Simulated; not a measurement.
Runs of the program on PdPt. The structure is trigonal, space group R-3m (No. 166). Conventional cell: a = 2.767 Å, b = 2.767 Å, c = 13.681 Å, α = 90.00°, β = 90.00°, γ = 120.00°. Pt (site symmetry -3m) has 6 Pt at 2.77 Å and 6 Pd at 2.78 Å as nearest neighbours. Around Pd (site symmetry -3m) lie 6 Pd at 2.77 Å and 6 Pt at 2.78 Å. The cell comes from a database or a generator and needn't be the stable form of this composition.

```tsv
level	gap on the mesh (eV)	pressure (GPa)	relaxed volume (Å³/atom)
PBEsol+D3(BJ)-ATM	none	0.0	(a)
PBEsol+D4	none	0.0	14.52
PBEsol	none	0.0	14.74
PBEsol+D3(BJ)	none	0.0	14.30
```

Alike in all rows: task relaxation of cell and atoms; potentials or basis built-in PAW; no spin polarisation; cell relaxed; k mesh 11 × 11 × 11; cutoff (eV) 420; smearing fermi-dirac 0.05 eV.

Q: Fill in the values left out.

A: (a) 14.43.

Caveats: the plane-wave basis is chosen anew once the cell has moved, so the energies of steps on either side of that aren't comparable; the PAW data sets come from PBE, with cores solved anew for the run's functional, which leaves a small shift of forces and pressure; pairwise dispersion overbinds metals, which lowers pressure and volume (some runs).

A k mesh can miss the band edges, and the runs leave out spin-orbit coupling on Pd, Pt.

A gap of «none» marks a metal or a gap under the smearing width.

Time and hardware: 4 timed runs behind this (inputs of 2 atoms) took 15 to 20 s of wall time each, on 2 threads of Arm Neoverse V2. Of these: PBEsol cell relaxation, 15 s; PBEsol+D3(BJ) cell relaxation, 16 s; PBEsol+D4 cell relaxation, 18 s. Each time covers all that its run computed. The hosts were shared with other jobs. The program was a development build.
